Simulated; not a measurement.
DMF on the (111) surface of InP, space group F-43m (No. 216) (top face towards +c; held atoms: 1, 2, 3, 4, 5, 6, 7, 8), one molecule per 60.2 Å². Starting structure (heteroatom down, lowest atom O over a top In site; the molecule's atoms stand last):

```xyz
28
Lattice="8.3348 0.0000 0.0000 -4.1674 7.2181 0.0000 0.0000 0.0000 26.7227" Properties=species:S:1:pos:R:3 pbc="T T T"
P     4.1674    0.0000    8.0000
P     2.0837    3.6091    8.0000
P     0.0000    0.0000    8.0000
P    -2.0837    3.6091    8.0000
In   -2.0837    6.0151    8.8507
In    0.0000    2.4060    8.8507
In    2.0837    6.0151    8.8507
In    4.1674    2.4060    8.8507
P     2.0837    6.0151   11.6598
P     4.1674    2.4060   11.6598
P    -2.0837    6.0151   11.6598
P     0.0000    2.4060   11.6598
In    0.0000    4.8121   12.1952
In    2.0837    1.2030   12.1952
In    4.1674    4.8121   12.1952
In    6.2511    1.2030   12.1952
C     0.1332    5.7003   18.3150
N     0.0081    4.8663   17.1194
C    -0.2087    3.4210   17.2215
C     0.1019    5.4914   15.8315
O     0.0000    4.8121   14.7752
H    -0.6659    6.4714   18.3179
H     0.0432    5.1000   19.2446
H     1.1236    6.2029   18.3179
H    -1.1648    3.1503   16.7256
H     0.6257    2.8816   16.7256
H    -0.2586    3.0884   18.2796
H     0.2623    6.5597   15.7568
```

Computed with DFT PBE+D3(BJ), scalar-relativistic, plane waves, PAW. Plane waves to 420 eV, a k mesh through Γ of 2×2×1 on the computed 28-atom cell and Gaussian smearing (0.05 eV); no spin polarisation. The cell repeats along c with a dipole correction in the vacuum.

E_ads is per molecule, from the clean relaxed slab and the free relaxed molecule; negative means bound; no zero-point or thermal terms, forces under 0.04 eV/Å, and the free molecule is spin-polarised where open-shell. Heights count from the highest slab atom.

Question: What does it relax to?

Answer: E_ads = -0.93 eV; the molecule stays whole. Final structure after 54 steps:

```xyz
28
Lattice="8.3348 0.0000 0.0000 -4.1674 7.2181 0.0000 0.0000 0.0000 26.7227" Properties=species:S:1:pos:R:3 pbc="T T T"
P     4.1674    0.0000    8.0000
P     2.0837    3.6091    8.0000
P     0.0000    0.0000    8.0000
P    -2.0837    3.6091    8.0000
In   -2.0837    6.0151    8.8507
In    0.0000    2.4060    8.8507
In    2.0837    6.0151    8.8507
In    4.1674    2.4060    8.8507
P     2.0831    6.1801   11.5347
P     4.3261    2.3038   11.6158
P    -2.0737    6.0072   11.5834
P    -0.1592    2.3239   11.5543
In    0.0880    4.7557   12.0656
In    2.0686    1.2897   11.8521
In    4.0944    4.7684   11.8984
In    6.3108    1.1686   13.0277
C    -0.3668    8.2708   16.1604
N    -0.1276    6.8531   15.9620
C     0.3753    6.0831   17.0841
C    -0.1945    6.3184   14.7305
O     0.0764    5.1305   14.4586
H    -1.1250    8.4248   16.9426
H     0.5658    8.7798   16.4501
H    -0.7188    8.7186   15.2229
H     0.4642    5.0368   16.7755
H     1.3645    6.4581   17.3928
H    -0.3153    6.1650   17.9362
H    -0.5673    7.0213   13.9622
```

Each end is the local minimum that its start leads to. This ideal cut of an insulator has dangling bonds and is metallic here; real surfaces reconstruct or are passivated, and bind more weakly.

Spin polarisation was left out, and a magnetic state may lie lower.

Wall times, where recorded: PBE+D3(BJ) cell relaxation (2 atoms), 3.2 s; PBE+D3(BJ) single point (3 runs, 12 to 28 atoms), 2.6 to 11 s each; PBE+D3(BJ) relaxation (4 runs, 16 to 28 atoms), 24 s to 9.5 min each. They ran on 4 threads of Arm Neoverse V1 or Intel Xeon 6975P-C (Granite Rapids). Launch command of the longest: `dft run input.yaml --threads 4 --pin off --max-ram 10240MiB --backend cpu --events-out ev --progress --plain --runs-dir out`. The times give a sense of scale, and aren't a controlled comparison. The hosts were shared, so the times are rough. The program was a development build.
